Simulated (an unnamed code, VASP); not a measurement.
## AlCu3 in VASP and in the unnamed code

The input INCAR:

```
  PREC = Accurate
  ENCUT = 520
  EDIFF = 1E-7
  ISMEAR = -1
  SIGMA = 0.05
  LREAL = False
  LASPH = True
  NELM = 100
  ALGO = Normal
  ISIF = 2
  LWAVE = False
  LCHARG = False
  GGA = PE
  NBANDS = 26
```

The input KPOINTS:

```
Automatic mesh
0
Gamma
  8 8 8
```

The input POSCAR:

```
AlCu3
1.0
    0.0000000000      2.8489790278      2.8489790278
    2.8489790278      0.0000000000      2.8489790278
    2.8489790278      2.8489790278      0.0000000000
Cu Al
3 1
Direct
    0.7500000000      0.7500000000      0.7500000000
    0.2500000000      0.2500000000      0.2500000000
    0.5000000000      0.5000000000      0.5000000000
    0.0000000000      0.0000000000      0.0000000000
```

input.yaml

```yaml
crystal:
  lattice:
    - [0.0, 2.8489790278, 2.8489790278]
    - [2.8489790278, 0.0, 2.8489790278]
    - [2.8489790278, 2.8489790278, 0.0]
  atoms:
    - { symbol: Cu, position: [0.75, 0.75, 0.75] }
    - { symbol: Cu, position: [0.25, 0.25, 0.25] }
    - { symbol: Cu, position: [0.5, 0.5, 0.5] }
    - { symbol: Al, position: [0.0, 0.0, 0.0] }
hamiltonian:
  xc: pbe
  pseudopotentials: { kind: paw }
kpoints:
  mp_grid: { grid: [8, 8, 8] }
scf:
  occupations: { method: fermi_dirac, width: 0.05 }
output:
  forces: true
  stress: true
  eigenvalues: true
```

Change from the starting cell: volume scaled by 0.96.

Alike in both runs: task single point; functional PBE; k mesh 8 × 8 × 8; occupations fermi-dirac, width 0.05 eV; no spin polarisation.

|  | VASP | unnamed code |
| --- | --- | --- |
| version | VASP 6.6.1 | unnamed code |
| potentials or method | VASP PAW PBE potentials, release 64 (Cu, Al) | unnamed-code PAW |
| plane-wave cutoff (eV) | 520 | 420 |
| valence electrons in the cell | 36 | 60 |

```tsv
	VASP	unnamed code	unnamed code less VASP
gap on the k mesh at the Fermi level (eV)	none	none	-
pressure (GPa)	13.6	13.0	-0.58
```

A gap of «none» marks a metal or a gap that the smearing closes. The functional is the same, so the differences come from potentials, cutoffs and numerics. The two sets of potentials don't hold the same shells in valence.

How long it took:

|  | VASP | unnamed code |
| --- | --- | --- |
| wall time | not given | 1.1 s |
| run on | 1 core | 2 threads |
| processor | Intel Xeon 6975P-C (Granite Rapids) | Arm Neoverse V2 |
| launch command | `mpirun -np 1 vasp_std > vasp.out` | `dft run input.yaml --threads 2 --pin off --max-ram 5120MiB --backend cpu --events-out ev --progress --plain --runs-dir out` |

Each run was timed once on a host shared with other jobs, which can slow it. A time includes anything else that the run computed. The unnamed code was a development build. These times show the scale of the cost.
